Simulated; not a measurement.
NbAs2: a faulty run and its cure

Someone meant to compute NbAs2 with r2SCAN, plane waves and PAW and wrote this input.

```yaml
crystal:
  lattice:
    - [4.6785, -1.69115, 0.0]
    - [4.6785, 1.69115, 0.0]
    - [-3.83223, 0.0, 6.78449]
  atoms:
    - { symbol: Nb, position: [0.8444, 0.8444, 0.3044] }
    - { symbol: Nb, position: [0.1556, 0.1556, 0.6956] }
    - { symbol: As, position: [0.0729, 0.2069, 0.0257] }
    - { symbol: As, position: [0.7931, 0.9271, 0.9743] }
    - { symbol: As, position: [0.6068, 0.5828, 0.3928] }
    - { symbol: As, position: [0.4172, 0.3932, 0.6072] }
basis:
  ecutwfc: 90
kpoints:
  mp_grid: { grid: [12, 12, 6] }
hamiltonian:
  xc: r2scan
scf:
  occupations: { method: gaussian, width: 0.1 }
  max_iter: 77
output:
  forces: true
  stress: true
  eigenvalues: true
```

Command:

```bash
dft run input.yaml --threads 1 --pin off --max-ram 2560MiB --backend cpu --events-out ev --progress --plain --runs-dir out
```

Output, shortened (HF is the Harris–Foulkes energy, dr2 the density residual in eV):

```text
Warning: basis.ecutwfc = 90 eV is below the records' recommended 500 eV, and the density's cutoff is lower with it unless basis.ecutrho_ratio is high enough to keep the records' density cutoff: compare with a run at a higher cutoff
Pseudopotential: Nb, paw, valence charge 13, recommended cutoff 500 eV (meta_gga)
Pseudopotential: As, paw, valence charge 15, recommended cutoff 500 eV (meta_gga)
Crystal: 6 atoms, lattice volume = 107.358 Å³
Basis set: ecut = 90 eV, 219 PW (Γ), exchange–correlation on 64×64×100 points (64 copies of the dense FFT grid, shifted against one another)
Bands: 52, of which v1, the nominal top of the filled ones, is band 43 counted from 1 (42 counted from 0)
Symmetry: 2 space group operations
Space group: C2 (ITA 5), of the structure as read, at distance tolerance 4.8e-5 Å
k-points: 242 of 864 (time reversal used)
PAW frozen core: Nb, regenerated for the run's functional (the file was generated under x = pbe(κ = 0.804, μ = 0.2195), c = pbe(β = 0.0667))
PAW frozen core: As, regenerated for the run's functional (the file was generated under x = pbe(κ = 0.804, μ = 0.2195), c = pbe(β = 0.0667))
Initial density: superposition of atomic densities, corrected by the library's trained network
SCF iter   1: HF=-27970.496459 eV  Δρ=5.81e-1  dr2=2.29e2  dr2_τ=2.12e1
SCF iter   2: HF=-27745.391758 eV  Δρ=3.39e-1  dr2=9.03e1  dr2_τ=7.91e-1
SCF iter   3: HF=-27669.754489 eV  Δρ=8.60e-2  dr2=1.19e1  dr2_τ=1.31e-1
SCF iter   4: HF=-27664.687725 eV  Δρ=2.35e-2  dr2=5.73e-1  dr2_τ=3.13e-2
   ...
SCF iter   9: HF=-27664.521776 eV  Δρ=4.76e-5  dr2=6.05e-6  dr2_τ=1.13e-7
SCF iter  10: HF=-27664.521775 eV  Δρ=1.54e-5  dr2=3.64e-7  dr2_τ=1.90e-8
SCF iter  11: F=-27664.521774 eV  HF=-27664.521775 eV  Δρ=5.53e-6  dr2=8.52e-8  dr2_τ=1.64e-9
SCF 1 converged in 11 iterations: F = -27664.521774 eV  dr2 = 8.52e-8
SCF converged after 11 iterations
Free energy (F): -27664.521774 eV
E sigma→0 (E₀):  -27664.520414 eV
Entropy (-TS):   -0.002720 eV (-0.453 meV/atom)
Fermi energy:    13.621586 eV
--- Forces (eV/Å), atoms counted from 1 ---
  atom   1  Nb    -1.26165506     0.28967078    -1.93123713
  atom   2  Nb     1.26165506     0.28967078     1.93123713
  atom   3  As    14.32216758    -4.39711546    -0.42048086
  atom   4  As   -14.32216758    -4.39711546     0.42048086
  atom   5  As    -1.58132441     4.10829613     6.74242244
  atom   6  As     1.58132441     4.10829613    -6.74242244
--- Stress (GPa, compression-positive) ---
     -130.968183       0.000000      59.604620
        0.000000     -61.915708       0.000000
       59.604621       0.000000       0.738889
  P = ⅓ Tr σ = -64.0483 GPa (-640.483 kbar)
```

Task: Which fault does the input hold?
A. A cutoff far under the potentials' need
B. Too few SCF iterations allowed
C. No empty bands beside a smearing
D. An unconverged density accepted at the iteration limit
E. An atom left out of the cell, with fixed occupations

Result: A. The plane waves can't represent the pseudo-wavefunctions. The cure is the recommended cutoff.

Mended input, as a difference (which also takes the iteration limit of the reference run):

```diff
 basis:
-  ecutwfc: 90
+  ecutwfc: 500
 scf:
-  max_iter: 77
```

With the mended input the run converges and gives a pressure of 3.38 GPa, a largest force of 1.097 eV/Å, no gap. The faulty run's energy lay 154 eV per atom higher.

The mended run took 3.1 min on 1 thread of Intel(R) Xeon(R) Platinum 8375C CPU @ 2.90GHz (Ice Lake), on a shared host, peak memory 1.6 GiB.